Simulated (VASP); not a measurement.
# Deformation potentials: which cutoff ENCUT (eV) is enough?

VASP 6.6.1, deformation potentials. Wanted: valence deformation potential b within 0.03 eV.

How a row was found: one setting at a time is tightened, the rest of the input stays as it is, and the loosest value from which all tighter runs agree with the tightest within half of the tolerance is taken.

| Material | Functional | Cutoff ENCUT (eV) |
|---|---|---|
| MgS (Fm-3m) | LDA | 260 |
| AlP (F-43m) | PBEsol | 260 |
| ZnSe (F-43m) | LDA | 270 |
| ZnS (F-43m) | PBEsol | 270 |
| CdSe (F-43m) | PBEsol | 270 |
| GaN (F-43m) | LDA | 520 |
| C (Fd-3m) | PBE | 520 |
| BN (F-43m) | PBEsol | 520 |

Time and hardware: 8 timed runs behind this (inputs of 2 atoms) took 18 to 79 min of wall time each (median 48 min), on 2 MPI ranks of various AMD EPYC and Intel Xeon processors. The hosts were shared with other jobs.
